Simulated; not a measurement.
**K₃ZnH₅: a ladder of calculations**

Cell of run 1: an entry of the Crystallography Open Database (COD).

```cif
data_K3ZnH5
_symmetry_space_group_name_H-M 'I4/mcm'
_symmetry_Int_Tables_number 140
_cell_length_a 7.5819
_cell_length_b 7.5819
_cell_length_c 11.1671
_cell_angle_alpha 90.000
_cell_angle_beta 90.000
_cell_angle_gamma 90.000
loop_
_atom_site_label
_atom_site_type_symbol
_atom_site_symmetry_multiplicity
_atom_site_Wyckoff_symbol
_atom_site_fract_x
_atom_site_fract_y
_atom_site_fract_z
K1 K 8 h 0.6829 0.1829 0.0000
K5 K 4 a 0.0000 0.0000 0.2500
Zn Zn 4 b 0.0000 0.5000 0.2500
H9 H 4 c 0.0000 0.0000 0.0000
H11 H 16 l 0.1242 0.6242 0.1619
```

One atom of each set is listed; the run and its k-mesh use a cell of 18 atoms with edges of 7.74, 7.74, 7.74 Å.

Relaxed positions (PBE, cell held):

K1 (0.6797, 0.1797, 0.0000)
K5 (0.0000, 0.0000, 0.2500)
Zn (0.0000, 0.5000, 0.2500)
H9 (0.0000, 0.0000, 0.0000)
H11 (0.1245, 0.6245, 0.1619)

All runs are DFT with the program (plane waves and PAW, scalar-relativistic unless spin–orbit coupling is named, Γ-centred meshes, Fermi–Dirac smearing where given) in this cell.

Run 1: PBE, atoms as given; 420 eV, 5×5×5 k-points, smearing 0.02 eV.
Run 2: PBE, atoms relaxed; 420 eV, 5×5×5 k-points, smearing 0.02 eV.
Run 3: r2SCAN, at the relaxed atoms; 500 eV, 5×5×5 k-points, smearing 0.02 eV.

| run | K1 V_zz (η) | K5 V_zz (η) | Zn V_zz (η) | H11 V_zz (η) |
| --- | --- | --- | --- | --- |
| 1 | -1.28 (0.35) | -1.64 (0.00) | -0.90 (0.00) | 0.73 (0.02) |
| 2 | -1.28 (0.30) | -1.67 (0.00) | -0.90 (0.00) | 0.71 (0.02) |
| 3 | ? | ? | ? | ? |

V_zz in 10²¹ V/m²; 4 of the 5 sets of like atoms are followed.

Q: Estimate the row of run 3.

A: K1: -1.35 (0.34); K5: -1.78 (0.00); Zn: -0.90 (0.00); H11: 0.70 (0.02). It lies nearest to run 2, from whose tensors on these sites it differs by 0.11 at most (largest principal value of the difference, on K5). Taken one at a time, the functional (r2SCAN with its higher cutoff) moves the tensors on these sites by up to 0.11 (largest principal value of the change, on K5), the positions of the atoms (as given or relaxed) by 0.04 (K1).

With these PAW files V_zz is typically within 2 to 3 % of all-electron values, but misses above 10 % occur on Zn.

Timing: 3 timed runs behind this (inputs of 18 atoms) took 17 to 29 s of wall time each, on one thread of Intel Xeon 6975P-C (Granite Rapids). Launch command: `dft run input.yaml --threads 1 --pin off --max-ram 2560MiB --backend cpu --events-out ev --progress --plain --runs-dir out`. The hosts were shared, so the times are rough. The program was a development build.
